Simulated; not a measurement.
Level of theory: DFT PBE, scalar-relativistic, plane waves, PAW. Settings: cutoff 420 eV, Γ-centred meshes spaced at most about 0.3 Å⁻¹, and about 0.25 Å⁻¹ or finer for metals (2π included), Gaussian smearing. No spin polarisation.

Temperature and zero-point effects are left out.

**Question.** Order these relaxed structures of SnCl2 by energy, lowest first, with the energy over the lowest of them.
A.

```xyz
6
Lattice="7.6172 0.0000 0.0000 -3.8086 6.5967 0.0000 0.0000 0.0000 5.8966" Properties=species:S:1:pos:R:3 pbc="T T T"
Sn    0.0000    0.0000    2.9483
Sn    0.0000    0.0000    0.0000
Cl    5.5440    1.1969    0.0000
Cl    3.8086    4.2028    0.0000
Cl    2.0731    1.1969    0.0000
Cl    0.0000    4.3978    0.0000
```

B.

```xyz
12
Lattice="8.1367 0.0000 0.0000 0.0000 4.3038 0.0000 0.0000 0.0000 10.5076" Properties=species:S:1:pos:R:3 pbc="T T T"
Sn    6.2838    3.2278    5.7165
Sn    1.8529    1.0759    4.7911
Sn    5.9213    1.0759    0.4627
Sn    2.2154    3.2278   10.0449
Cl    4.1280    1.0759    9.0629
Cl    1.1805    1.0759    0.9329
Cl    0.0597    1.0759    6.6985
Cl    4.0087    3.2278    1.4447
Cl    6.9563    3.2278    9.5748
Cl    2.8879    3.2278    6.1867
Cl    5.2488    1.0759    4.3210
Cl    8.0770    3.2278    3.8091
```

C.

```xyz
3
Lattice="3.6157 0.0000 0.0000 0.0000 3.6157 0.0000 0.0000 0.0000 7.6036" Properties=species:S:1:pos:R:3 pbc="T T T"
Sn    0.0000    0.0000    0.0000
Cl    1.8078    1.8078    1.6263
Cl    1.8078    1.8078    5.9773
```

**Answer.** B (0 meV/atom), C (178 meV/atom), A (913 meV/atom). Forms: B Pnma; C P4/mmm; A P-6m2. Counting Cl atoms around Sn (those within 1.25 times the shortest such distance or 1.15 times the sum of covalent radii, 1.27 where that leaves under three; a plus sign parts nearer from farther groups; the shortest distance is added where it exceeds 1.18 times the sum of covalent radii; a slash parts the counts of unlike sites): B has Sn 3+2; C has Sn 8 from 3.0 Å; A has Sn 3/6 from 3.8 Å. Origin: A and C, invented; B, reached from a cell as deposited in COD, among other starts. Shaken at random and relaxed again, B came back.

Weakly bound directions are ill-defined at this level, which has no dispersion term (Pnma, P4/mmm, P-6m2), and this can change margins and order among such cells. Cells without such a test can be saddle points. Some structure types and database cells were kept out of the candidates from the start, so a known form may be missing.
